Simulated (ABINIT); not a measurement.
# Ag (P6_3/mmc) in ABINIT: equation of state

Aim: energy against volume of Ag in PBEsol, for its equilibrium volume and stiffness.

All numbers are computed with ABINIT 10.8.3 (patched build); they aren't measurements. Logs are shortened: lines on timing, memory, paths and dates and some standing lists are left out, and cuts for length are marked. The log counts tension as positive stress, the text compression.

### Step 1. The structure

Symmetry: P6_3/mmc, No. 194, hexagonal system. Conventional cell: a = 2.930 Å, b = 2.930 Å, c = 4.790 Å, α = 90.00°, β = 90.00°, γ = 120.00°. Ag (site symmetry -6m2) is surrounded by 12 Ag at 2.93 Å.

This isn't the form of Ag at room conditions, which is fcc.

### Step 2. Equation of state, PBEsol

The input, run.abi:

```
# Datasets: one volume each
ndtset 7
getwfk -1
scalecart1 3*0.9795861087
scalecart2 3*0.9864848297
scalecart3 3*0.9932883884
scalecart4 3*1.0000000000
scalecart5 3*1.0066227096
scalecart6 3*1.0131594038
scalecart7 3*1.0196128224

# Pseudopotentials
pp_dirpath "./"
pseudos "Ag.upf"

# Structure
acell 2.93 2.93 4.79 Angstrom
rprim
     1.0000000000     0.0000000000     0.0000000000
    -0.5000000000     0.8660254038     0.0000000000
     0.0000000000     0.0000000000     1.0000000000
ntypat 1
znucl 47
natom 2
typat 1 1
xred
     0.6666666667     0.3333333333     0.7500000000
     0.3333333333     0.6666666667     0.2500000000

# Plane-wave basis
ecut 41.0

# k points
kptopt 1
ngkpt 10 10 6
nshiftk 1
shiftk 0.0 0.0 0.0

# Exchange and correlation
ixc -116133

# Bands and occupations
nband 23
occopt 3
tsmear 0.05 eV

# SCF cycle
nstep 100
tolvrs 1.0e-10

# Output
iomode 3
prtwf 1
prtden 0
prteig 0
prtebands 0
```

Potentials or basis: PseudoDojo NC SR PBEsol v0.4.1 standard.

On the command line:

```console
$ abinit run.abi > log 2>&1
```

run.abo:

```text
.Version 10.8.3 of ABINIT
 DATASET    1 : space group P6_3/m m c (#194); Bravais hP (primitive hexag.)
================================================================================
 Values of the parameters that define the memory need for DATASET  1.
     intxc =       0    ionmov =       0      iscf =       7    lmnmax =       6
     lnmax =       6     mgfft =      54  mpssoang =       3    mqgrid =    3001
     natom =       2  nloc_mem =       1    nspden =       1   nspinor =       1
    nsppol =       1      nsym =      24    n1xccc =    2501    ntypat =       1
    occopt =       3   xclevel =       2
       mpw =        2857          nfft =       55296          nkpt =          56
================================================================================
================================================================================
[... 61 lines left out ...]
 DATASET    7 : space group P6_3/m m c (#194); Bravais hP (primitive hexag.)
================================================================================
 Values of the parameters that define the memory need for DATASET  7.
     intxc =       0    ionmov =       0      iscf =       7    lmnmax =       6
     lnmax =       6     mgfft =      54  mpssoang =       3    mqgrid =    3001
     natom =       2  nloc_mem =       1    nspden =       1   nspinor =       1
    nsppol =       1      nsym =      24    n1xccc =    2501    ntypat =       1
    occopt =       3   xclevel =       2
       mpw =        3216          nfft =       69984          nkpt =          56
================================================================================
================================================================================

--------------------------------------------------------------------------------
------------- Echo of variables that govern the present computation ------------
--------------------------------------------------------------------------------
 -outvars: echo values of preprocessed input variables --------
            acell      5.5368975489E+00  5.5368975489E+00  9.0517881431E+00 Bohr
              amu      1.07868200E+02
             ecut      4.10000000E+01 Hartree
           getwfk          -1
                       outvar_i_n : Printing only first  50 k-points.
              ixc     -116133
           jdtset        1    2    3    4    5    6    7
                       outvar_i_n : Printing only first  50 k-points.
         kptrlatt       10    0    0      0   10    0      0    0    6
          kptrlen1     5.32020355E+01
          kptrlen2     5.35767101E+01
          kptrlen3     5.39462163E+01
          kptrlen4     5.43107289E+01
          kptrlen5     5.46704130E+01
          kptrlen6     5.50254257E+01
          kptrlen7     5.53759155E+01
            natom           2
            nband          23
           ndtset           7
            ngfft1         32      32      54
            ngfft2         32      32      54
            ngfft3         32      32      54
            ngfft4         32      32      54
            ngfft5         36      36      54
            ngfft6         36      36      54
            ngfft7         36      36      54
             nkpt          56
            nstep         100
             nsym          24
           ntypat           1
                       prtocc : prtvol=0, do not print more k-points.
           occopt           3
           prtden           0
        prtebands           0
           prteig           0
            rprim1     9.7958610870E-01  0.0000000000E+00  0.0000000000E+00
                      -4.8979305435E-01  8.4834645534E-01  0.0000000000E+00
                       0.0000000000E+00  0.0000000000E+00  9.7958610870E-01
            rprim2     9.8648482970E-01  0.0000000000E+00  0.0000000000E+00
                      -4.9324241485E-01  8.5432092298E-01  0.0000000000E+00
                       0.0000000000E+00  0.0000000000E+00  9.8648482970E-01
            rprim3     9.9328838840E-01  0.0000000000E+00  0.0000000000E+00
                      -4.9664419420E-01  8.6021297765E-01  0.0000000000E+00
                       0.0000000000E+00  0.0000000000E+00  9.9328838840E-01
            rprim4     1.0000000000E+00  0.0000000000E+00  0.0000000000E+00
                      -5.0000000000E-01  8.6602540380E-01  0.0000000000E+00
                       0.0000000000E+00  0.0000000000E+00  1.0000000000E+00
            rprim5     1.0066227096E+00  0.0000000000E+00  0.0000000000E+00
                      -5.0331135480E-01  8.7176083856E-01  0.0000000000E+00
                       0.0000000000E+00  0.0000000000E+00  1.0066227096E+00
            rprim6     1.0131594038E+00  0.0000000000E+00  0.0000000000E+00
                      -5.0657970190E-01  8.7742178179E-01  0.0000000000E+00
                       0.0000000000E+00  0.0000000000E+00  1.0131594038E+00
            rprim7     1.0196128224E+00  0.0000000000E+00  0.0000000000E+00
                      -5.0980641120E-01  8.8301060624E-01  0.0000000000E+00
                       0.0000000000E+00  0.0000000000E+00  1.0196128224E+00
          spgroup         194
           tolvrs      1.00000000E-10
           tsmear      1.83746611E-03 Hartree
            typat      1  1
                       outvars : Printing only first  50 k-points.
           xangst1     1.4350936492E+00  8.2855170472E-01  3.5191630955E+00
                      -5.8428083705E-17  1.6571034094E+00  1.1730543652E+00
           xangst2     1.4452002755E+00  8.3438676811E-01  3.5439467507E+00
                      -1.8232870640E-16  1.6687735362E+00  1.1813155836E+00
           xangst3     1.4551674890E+00  8.4014134151E-01  3.5683885353E+00
                       1.4705710273E-17  1.6802826830E+00  1.1894628451E+00
           xangst4     1.4650000000E+00  8.4581814438E-01  3.5925000000E+00
                       1.2158578251E-17  1.6916362888E+00  1.1975000000E+00
           xangst5     1.4747022696E+00  8.5141975232E-01  3.6162920842E+00
                      -2.9521796014E-17  1.7028395046E+00  1.2054306947E+00
           xangst6     1.4842785266E+00  8.5694860688E-01  3.6397751582E+00
                       4.6331418183E-17  1.7138972138E+00  1.2132583861E+00
           xangst7     1.4937327848E+00  8.6240702543E-01  3.6629590645E+00
                       4.7152917559E-18  1.7248140509E+00  1.2209863548E+00
            xcart1     2.7119339621E+00  1.5657358031E+00  6.6502544429E+00
                      -1.1041307626E-16  3.1314716061E+00  2.2167514810E+00
            xcart2     2.7310327178E+00  1.5767624748E+00  6.6970887636E+00
                      -3.4455131999E-16  3.1535249496E+00  2.2323629212E+00
            xcart3     2.7498680215E+00  1.5876370425E+00  6.7432770426E+00
                       2.7789764903E-17  3.1752740850E+00  2.2477590142E+00
            xcart4     2.7684487745E+00  1.5983646452E+00  6.7888411073E+00
                       2.2976382975E-17  3.1967292904E+00  2.2629470358E+00
            xcart5     2.7867834067E+00  1.6089501501E+00  6.8338016305E+00
                      -5.5788109211E-17  3.2179003002E+00  2.2779338768E+00
            xcart6     2.8048799098E+00  1.6193981710E+00  6.8781782088E+00
                       8.7553691392E-17  3.2387963420E+00  2.2927260696E+00
            xcart7     2.8227458686E+00  1.6297130871E+00  6.9219894423E+00
                       8.9106100223E-18  3.2594261742E+00  2.3073298141E+00
             xred      6.6666666667E-01  3.3333333333E-01  7.5000000000E-01
                       3.3333333333E-01  6.6666666667E-01  2.5000000000E-01
            znucl       47.00000

================================================================================

 chkinp: Checking input parameters for consistency, jdtset=   1.

 chkinp: Checking input parameters for consistency, jdtset=   2.
[... 29 lines left out ...]
 getcut: wavevector=  0.0000  0.0000  0.0000  ngfft=  32  32  54
         ecut(hartree)=     41.000   => boxcut(ratio)=   2.04684

--- Pseudopotential description ------------------------------------------------
- pspini: atom type   1  psp file is ./Ag.upf
12 -116133 2 -1 1538                          pspcod,pspxc,lmax,lloc,mmax
     nproj     2     2     2

   2.10108167E+03                                ecore*ucvol(ha*bohr**3)
--------------------------------------------------------------------------------

================================================================================

--- !BeginCycle
iteration_state: {dtset: 1, }
solver: {iscf: 7, nstep: 100, nline: 4, wfoptalg: 0, }
tolerances: {tolvrs: 1.00E-10, }
...
[... 1018 lines left out ...]
-Cartesian components of stress tensor (GPa)         [Pressure= -1.0237E+01 GPa]
- sigma(1 1)=  1.00307650E+01  sigma(3 2)=  0.00000000E+00
- sigma(2 2)=  1.00307649E+01  sigma(3 1)=  0.00000000E+00
- sigma(3 3)=  1.06484264E+01  sigma(2 1)=  0.00000000E+00

== END DATASET(S) ==============================================================
================================================================================

 -outvars: echo values of variables after computation  --------
            acell      5.5368975489E+00  5.5368975489E+00  9.0517881431E+00 Bohr
           etotal1    -3.0979564892E+02
           etotal2    -3.0979544535E+02
           etotal3    -3.0979488814E+02
           etotal4    -3.0979402452E+02
           etotal5    -3.0979289518E+02
           etotal6    -3.0979153663E+02
           etotal7    -3.0978998098E+02
            fcart1     4.9644372997E-29  2.8662192113E-29 -0.0000000000E+00
                      -4.9644372997E-29 -2.8662192113E-29 -0.0000000000E+00
            fcart2    -0.0000000000E+00 -0.0000000000E+00 -0.0000000000E+00
                      -0.0000000000E+00 -0.0000000000E+00 -0.0000000000E+00
            fcart3    -0.0000000000E+00  1.1306720411E-28 -0.0000000000E+00
                      -0.0000000000E+00 -1.1306720411E-28 -0.0000000000E+00
            fcart4    -1.9452375265E-28  0.0000000000E+00  1.1619964185E-31
                       1.9452375265E-28  2.2420775429E-44 -1.1619964185E-31
            fcart5    -9.6621977031E-29  5.5784724447E-29 -0.0000000000E+00
                       9.6621977031E-29 -5.5784724447E-29 -0.0000000000E+00
[... 38 lines left out ...]
                       0.0000000000E+00  0.0000000000E+00  0.0000000000E+00
           xangst1     1.4350936492E+00  8.2855170472E-01  3.5191630955E+00
                      -5.8428083705E-17  1.6571034094E+00  1.1730543652E+00
           xangst2     1.4452002755E+00  8.3438676811E-01  3.5439467507E+00
                      -1.8232870640E-16  1.6687735362E+00  1.1813155836E+00
           xangst3     1.4551674890E+00  8.4014134151E-01  3.5683885353E+00
                       1.4705710273E-17  1.6802826830E+00  1.1894628451E+00
           xangst4     1.4650000000E+00  8.4581814438E-01  3.5925000000E+00
                       1.2158578251E-17  1.6916362888E+00  1.1975000000E+00
           xangst5     1.4747022696E+00  8.5141975232E-01  3.6162920842E+00
                      -2.9521796014E-17  1.7028395046E+00  1.2054306947E+00
           xangst6     1.4842785266E+00  8.5694860688E-01  3.6397751582E+00
                       4.6331418183E-17  1.7138972138E+00  1.2132583861E+00
           xangst7     1.4937327848E+00  8.6240702543E-01  3.6629590645E+00
                       4.7152917559E-18  1.7248140509E+00  1.2209863548E+00
             xred      6.6666666667E-01  3.3333333333E-01  7.5000000000E-01
                       3.3333333333E-01  6.6666666667E-01  2.5000000000E-01
 Calculation completed.
```

Run time: 10 min. Hardware: 1 thread of Arm Neoverse V2, shared host; peak memory 0.16 GiB.

Results:

| Property | Result |
| --- | --- |
| Equilibrium volume | 16.73 Å³/atom (rough: see the caveat) |
| Bulk modulus at fixed shape and positions | 117 GPa (rough) |

Energy against volume, from the lowest point:
```
volume (Å³/atom)  energy (meV/atom)
          16.738               0.00
          17.094               2.77
          17.450              10.35
          17.806              22.10
          18.162              37.47
          18.518              55.95
          18.875              77.12
```

Caveat: pressures at fixed basis lie under the slope of the energies; the minimum lies near or beyond the end of the volumes run; the cell was scaled at fixed shape and fractional positions, which overstates the stiffness of a crystal with free parameters, most of all of layers and chains.
